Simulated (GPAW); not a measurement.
# LiBr (Fm-3m) in GPAW: convergence with density grid spacing (A)

Aim: find how far density grid spacing (A) must go before the results for LiBr settle, at r2SCAN. This setting moves, with any that are tied to it; all else stays.

All numbers are computed with GPAW 26.7.0; they aren't measurements. Logs are shortened: lines on timing, memory, paths and dates and some standing lists are left out, and cuts for length are marked. The log counts tension as positive stress, the text compression.

## Step 1: The crystal as given

Symmetry: Fm-3m, No. 225, cubic system. Conventional cell: a = 5.501 Å, b = 5.501 Å, c = 5.501 Å, α = 90.00°, β = 90.00°, γ = 90.00°. Around Br (site symmetry m-3m) lie 6 Li at 2.75 Å. Around Li (site symmetry m-3m) lie 6 Br at 2.75 Å.

## Step 2: With density grid spacing (A) 0.24

run.py reads:

```python
from ase.dft.bandgap import bandgap
from ase.io import read, write
from ase.units import GPa
from gpaw import GPAW, PW

atoms = read('LiBr.xyz')

calc = GPAW(mode=PW(800),
            h=0.24,
            xc='MGGA_X_R2SCAN+MGGA_C_R2SCAN',
            kpts={'size': (8, 8, 8), 'gamma': True},
            occupations={'name': 'fermi-dirac', 'width': 0.05},
            nbands=11,
            convergence={'density': 1e-05, 'energy': 1e-05},
            maxiter=100,
            txt='gpaw.txt')
atoms.calc = calc
energy = atoms.get_potential_energy()
forces = atoms.get_forces()
stress = atoms.get_stress()
calc.write('gs.gpw')
write('result.traj', atoms)
print(f'Energy: {energy:.6f} eV')
print('Forces (eV/A):')
print(forces.round(4))
print('Stress (GPa):', (stress / GPa).round(3))
print('Fermi level:', round(calc.get_fermi_level(), 4), 'eV')
print(f'Gap: {bandgap(calc)[0]:.4f} eV, direct: {bandgap(calc, direct=True)[0]:.4f} eV')
```

LiBr.xyz reads:

```xyz
2
Lattice="0.0000000000 2.7506500000 2.7506500000 2.7506500000 0.0000000000 2.7506500000 2.7506500000 2.7506500000 0.0000000000" Properties=species:S:1:pos:R:3 pbc="T T T"
Br     2.7506500000      2.7506500000      2.7506500000
Li     0.0000000000      0.0000000000      0.0000000000
```

Potentials or basis: GPAW PAW data sets (gpaw-data 1.2.1), pw.

Run with:

```bash
$ OMP_NUM_THREADS=1 python run.py
```

It took 21 s on 1 thread of Intel Xeon Platinum 8488C (Sapphire Rapids), shared host; peak memory 0.19 GiB.

What came out:

| Quantity | Value |
| --- | --- |
| Free energy | -17.1839 eV |
| Pressure | -0.1 GPa |
| Band gap on the k mesh | 5.83 eV, direct |

## Step 3: With density grid spacing (A) 0.2

run.py: that of step 2 with these lines changed.

```diff
@@ -8,3 +8,3 @@
 calc = GPAW(mode=PW(800),
-            h=0.24,
+            h=0.2,
             xc='MGGA_X_R2SCAN+MGGA_C_R2SCAN',
```

LiBr.xyz is that of step 2.

Potentials or basis: GPAW PAW data sets (gpaw-data 1.2.1), pw.

Run with:

```bash
$ OMP_NUM_THREADS=1 python run.py
```

It took 17 s on 1 thread of Intel Xeon Platinum 8488C (Sapphire Rapids), shared host; peak memory 0.2 GiB.

What came out:

```
Free energy            : -17.1838 eV
Pressure               : -0.1 GPa
Band gap on the k mesh : 5.83 eV, direct
```

## Step 4: With density grid spacing (A) 0.17

run.py: that of step 3 with these lines changed.

```diff
@@ -8,3 +8,3 @@
 calc = GPAW(mode=PW(800),
-            h=0.2,
+            h=0.17,
             xc='MGGA_X_R2SCAN+MGGA_C_R2SCAN',
```

LiBr.xyz is that of step 3.

Run with:

```bash
$ OMP_NUM_THREADS=1 python run.py
```

Wall time 32 s (1 thread of Intel Xeon Platinum 8488C (Sapphire Rapids), shared host); peak memory 0.2 GiB.

Results:

* Free energy: -17.1836 eV
* Pressure: -0.1 GPa
* Band gap on the k mesh: 5.83 eV, direct

## Step 5: With density grid spacing (A) 0.15

run.py: that of step 4 with these lines changed.

```diff
@@ -8,3 +8,3 @@
 calc = GPAW(mode=PW(800),
-            h=0.17,
+            h=0.15,
             xc='MGGA_X_R2SCAN+MGGA_C_R2SCAN',
```

LiBr.xyz is that of step 4.

Run with:

```bash
$ OMP_NUM_THREADS=1 python run.py
```

It took 51 s on 1 thread of Intel Xeon Platinum 8488C (Sapphire Rapids), shared host; peak memory 0.22 GiB.

The run converged. Its results:

* Free energy: -17.1837 eV
* Pressure: -0.1 GPa
* Band gap on the k mesh: 5.83 eV, direct

## Step 6: With density grid spacing (A) 0.13

run.py: that of step 5 with these lines changed.

```diff
@@ -8,3 +8,3 @@
 calc = GPAW(mode=PW(800),
-            h=0.15,
+            h=0.13,
             xc='MGGA_X_R2SCAN+MGGA_C_R2SCAN',
```

LiBr.xyz is that of step 5.

Potentials or basis: GPAW PAW data sets (gpaw-data 1.2.1), pw.

Run with:

```bash
$ OMP_NUM_THREADS=1 python run.py
```

Run time: 53 s. Hardware: 1 thread of Intel Xeon Platinum 8488C (Sapphire Rapids), shared host; peak memory 0.23 GiB.

Results (log left out):

- Free energy: -17.1836 eV
- Pressure: -0.1 GPa
- Band gap on the k mesh: 5.83 eV, direct

## Step 7: With density grid spacing (A) 0.11

run.py: that of step 6 with these lines changed.

```diff
@@ -8,3 +8,3 @@
 calc = GPAW(mode=PW(800),
-            h=0.13,
+            h=0.11,
             xc='MGGA_X_R2SCAN+MGGA_C_R2SCAN',
```

LiBr.xyz is that of step 6.

Run with:

```bash
$ OMP_NUM_THREADS=1 python run.py
```

It took 85 s on 1 thread of Intel Xeon Platinum 8488C (Sapphire Rapids), shared host; peak memory 0.26 GiB.

The run converged. Its results:

* Free energy: -17.1836 eV
* Pressure: -0.1 GPa
* Band gap on the k mesh: 5.83 eV, direct

## Step 8: With density grid spacing (A) 0.09

run.py: that of step 7 with these lines changed.

```diff
@@ -8,3 +8,3 @@
 calc = GPAW(mode=PW(800),
-            h=0.11,
+            h=0.09,
             xc='MGGA_X_R2SCAN+MGGA_C_R2SCAN',
```

LiBr.xyz is that of step 7.

Potentials or basis: GPAW PAW data sets (gpaw-data 1.2.1), pw.

Run with:

```bash
$ OMP_NUM_THREADS=1 python run.py
```

gpaw.txt:

```text
__  _  _
 | _ |_)|_||  |
 |__||  | ||/\| - 26.7.0

Input parameters:
  mode=PW(ecut=800.0),
  convergence={'density': 1e-05, 'energy': 1e-05},
  h=0.09,
  kpts=MonkhorstPack(size=(8, 8, 8), gamma=True),
  maxiter=100,
  nbands=11,
  occupations=Occupations(name='fermi-dirac', width=0.05),
  xc=XC(name='MGGA_X_R2SCAN+MGGA_C_R2SCAN')

Diagonalizing LCAO Hamiltonian
Converting LCAO to pw mode

                Br

       Li

Atoms  # Å, Bohr magnetons
|   | symbol |        x |        y |        z |    initial magnetic moments |
|---|--------|----------|----------|----------|-----------------------------|
| 0 |     Br | 2.750650 | 2.750650 | 2.750650 | ( 0.0000,  0.0000,  0.0000) |
| 1 |     Li | 0.000000 | 0.000000 | 0.000000 | ( 0.0000,  0.0000,  0.0000) |

Unit cell  # Å
| periodic |        x |        y |        z |  lengths |    angles |
|----------|----------|----------|----------|----------|-----------|
|      yes | 0.000000 | 2.750650 | 2.750650 | 3.890007 | 60.000000 |
|      yes | 2.750650 | 0.000000 | 2.750650 | 3.890007 | 60.000000 |
|      yes | 2.750650 | 2.750650 | 0.000000 | 3.890007 | 60.000000 |

Number of symmetries: 48
Symmetry operations  # r_c * U_cc + t_c -> r_c
|    | kind |            matrix            |
|----|------|------------------------------|
|  0 |  σ   |  1, 0, 0,  1, 0,-1,  1,-1, 0 |
|  1 |  C2  |  1, 0, 0,  1,-1, 0,  1, 0,-1 |
|  2 |  E   |  1, 0, 0,  0, 1, 0,  0, 0, 1 |
|  3 |  σ   |  1, 0, 0,  0, 0, 1,  0, 1, 0 |
|  4 |  C4  |  1, 0,-1,  1, 0, 0,  1,-1, 0 |
|  5 |  S6  |  1, 0,-1,  1,-1, 0,  1, 0, 0 |
|  6 |  σ   |  1, 0,-1,  0, 1,-1,  0, 0,-1 |
|  7 |  C3  |  1, 0,-1,  0, 0,-1,  0, 1,-1 |
|  8 |  S6  |  1,-1, 0,  1, 0, 0,  1, 0,-1 |
|  9 |  C4  |  1,-1, 0,  1, 0,-1,  1, 0, 0 |
| 10 |  C3  |  1,-1, 0,  0,-1, 1,  0,-1, 0 |
| 11 |  σ   |  1,-1, 0,  0,-1, 0,  0,-1, 1 |
| 12 |  σ   |  0, 1, 0,  1, 0, 0,  0, 0, 1 |
| 13 |  C4  |  0, 1, 0,  0, 1,-1, -1, 1, 0 |
| 14 |  C3  |  0, 1, 0,  0, 0, 1,  1, 0, 0 |
| 15 |  S6  |  0, 1, 0, -1, 1, 0,  0, 1,-1 |
[... 151 lines left out ...]

xc functional:
  name: MGGA_X_R2SCAN+MGGA_C_R2SCAN with 2 nearest neighbor stencil

convergence criteria:
- Maximum integral of absolute [dens]ity change: 1e-05 electrons / valence electron
- Maximum [total energy] change in last 3 cyles: 1e-05 eV / valence electron
- Maximum integral of absolute [eigenst]ate change: 4e-08 eV^2 / valence electron
maximum number of iterations: 100

SCF iterations
|iter     | |      energy | eigst |  dens |
|---------|-|-------------|-------|-------|
|iter:   1| |  -19.003356 | -1.04 |       |
|iter:   2| |  -17.166929 | -2.20 | -1.29 |
|iter:   3| |-12906.104381 | +3.22 | -1.24 |
|iter:   4| |  -14.419006 | +1.98 | +1.17 |
|iter:   5| |  -17.147200 | +0.52 | -0.59 |
|iter:   6| |  -17.182880 | -1.51 | -1.39 |
|iter:   7| |  -17.183539 | -3.41 | -2.21 |
|iter:   8| |  -17.183714 | -4.35 | -2.55 |
|iter:   9| |  -17.183653 | -5.63 | -2.80 |
|iter:  10| |  -17.183640c| -6.41 | -3.13 |
|iter:  11| |  -17.183638c| -7.62c| -3.56 |
|iter:  12| |  -17.183638c| -7.70c| -3.78 |
|iter:  13| |  -17.183638c| -8.22c| -4.22 |
|iter:  14| |  -17.183638c| -8.92c| -5.35c|

Converged in 14 steps
Energy contributions relative to reference atoms: (reference = -71105.035549)

Energy contributions:
  Kinetic:           8.186154
  Coulomb:          -8.034708
  Zero:             -0.177078
  External:          0.000000
  Xc:              -17.158007
  Entropy:          -0.000000
  Spinorbit:         0.000000
  ----------------------------
  Free energy:     -17.183638
  Extrapolated:    -17.183638

dipole moment: (-3.170329, -3.170329, -3.170329)  # |e|*Ang

Fermi level: 4.735
Eigenvalues  # (at kpt = [0.000, 0.000, 0.000])
| band index |      eig [eV] | occ [0-2] |
|------------|---------------|-----------|
|          0 |       -13.407 |     2.000 |
|          1 |         0.482 |     2.000 |
|          2 |         0.482 |     2.000 |
|          3 |         0.482 |     2.000 |
|          4 |         6.308 |     0.000 |
|          5 |        11.731 |     0.000 |
|          6 |        11.731 |     0.000 |
|          7 |        11.731 |     0.000 |
|          8 |        14.021 |     0.000 |
|          9 |        14.021 |     0.000 |
|         10 |        14.021 |     0.000 |

Gap: 5.826 eV
Transition (v -> c):
  (s=0, k=0, n=3, [0.00, 0.00, 0.00]) -> (s=0, k=0, n=4, [0.00, 0.00, 0.00])
No difference between direct/indirect transitions

Forces  # eV/Ang
|        x |        y |        z |
|----------|----------|----------|
| -0.00000 | -0.00000 | -0.00000 |  # Br   0
| -0.00000 | -0.00000 | -0.00000 |  # Li   1

Stress tensor  # eV/Ang^3
|         x |         y |         z |
|-----------|-----------|-----------|
|  0.000492 | -0.000000 | -0.000000 |
| -0.000000 |  0.000492 |  0.000000 |
| -0.000000 |  0.000000 |  0.000492 |

# Writing to gs.gpw (mode='')
```

It took 3.3 min on 1 thread of Intel Xeon Platinum 8488C (Sapphire Rapids), shared host; peak memory 0.34 GiB.

Results:

```yaml
Free_energy: -17.1836 eV
Pressure: -0.1 GPa
Band_gap_on_the_k_mesh: 5.83 eV, direct
```

## Step 9: Result

```csv
density grid spacing (A),"energy less the tightest run, at zero smearing (meV/atom)",SCF cycles,CPU time (s),peak memory (GiB)
0.24,-0.14,14,21,0.19
0.2,-0.10,14,17,0.2
0.17,0.01,14,32,0.2
0.15,-0.01,14,51,0.22
0.13,0.00,14,53,0.23
0.11,0.00,14,85,0.26
0.09,0.00,14,200,0.34
```

Against the tightest run, the energy stays within 1 meV/atom from 0.24 on. The tightest run that finished is the yardstick and may itself not be fully converged.

Caveats: the PAW data sets were made with another functional, which shifts forces and pressure a little.
